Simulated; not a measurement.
# NbAs2 (C2/m): a single-point run

Aim: a sound single-point run of NbAs2 (C2/m). The structure is shown as the input types it.

Method: Kohn-Sham DFT, with the functional, basis and potentials that each input names.

2 further runs of the same task are left out: 2 that didn't finish. Runs told in other sessions of the task aren't counted.

## (1) The starting structure

The structure is monoclinic, space group C2/m (No. 12). The conventional cell has a = 9.372 Å, b = 3.417 Å, c = 7.841 Å, α = 90.00°, β = 119.47°, γ = 90.00°. Around Nb (site symmetry m) lie 8 As at 2.67 to 2.75 Å and 1 Nb at 3.04 Å. Around As (site symmetry m) lie 5 Nb at 2.71 to 2.75 Å and 1 As at 2.96 Å. As (site symmetry m) has 1 As at 2.45 Å and 3 Nb at 2.67 to 2.68 Å in its first shell of neighbours.

Structure file:

```
CELL_PARAMETERS angstrom
4.68598 -1.70867 -0.00870
4.68598 1.70867 -0.00870
-3.84518 0.00000 6.83303
ATOMIC_POSITIONS crystal
Nb 0.15730 0.15730 0.19652
Nb 0.84270 0.84270 0.80348
As 0.40521 0.40521 0.10500
As 0.59479 0.59479 0.89500
As 0.85940 0.85940 0.47137
As 0.14060 0.14060 0.52863
```

## (2) The run

input.yaml reads:

```yaml
crystal:
  lattice:
    - [4.6859797777, -1.7086669535, -0.0087000423]
    - [4.6859797777, 1.7086669535, -0.0087000423]
    - [-3.8451750323, 0.0, 6.8330285705]
  atoms:
    - { symbol: Nb, position: [0.1573016224, 0.1573016224, 0.1965224811] }
    - { symbol: Nb, position: [0.8426983776, 0.8426983776, 0.8034775189] }
    - { symbol: As, position: [0.4052104906, 0.4052104906, 0.104997833] }
    - { symbol: As, position: [0.5947895094, 0.5947895094, 0.895002167] }
    - { symbol: As, position: [0.8593956282, 0.8593956282, 0.4713657475] }
    - { symbol: As, position: [0.1406043718, 0.1406043718, 0.5286342525] }
basis:
  ecutwfc: 500
  ecutrho_ratio: 4
kpoints:
  mp_grid: { grid: [10, 10, 4] }
hamiltonian:
  xc: r2scan
  hubbard: { sites: [{ species: Nb, l: d, u_eff: -5.0 }] }
scf:
  occupations: { method: gaussian, width: 0.05 }
  max_iter: 60
output:
  forces: true
  stress: true
```

On the command line:

```bash
dft run input.yaml --threads 4 --pin off --max-ram 7168MiB --backend cpu --events-out ev --progress --plain --runs-dir out
```

**Question.** How will this run end, and is anything wrong with its input?

The run converged and reported no error. Convergence says nothing about whether the input makes sense.

In the input, hamiltonian.hubbard.sites is [{species: Nb, l: d, u_eff: -5.0}]. The U is negative: it rewards fractional occupations of the shell, where a positive U penalises them, and shifts its filled levels up and its empty ones down.

To check: delete hamiltonian.hubbard.sites.

Time and hardware: of two timed runs behind this (inputs of 6 atoms), the shorter took 24 s of wall time and the longer 1.7 min, on 4 threads of Arm Neoverse V1. For example: r2SCAN single point, 1.7 min. The hosts were shared, so the times are rough. The program was a development build.
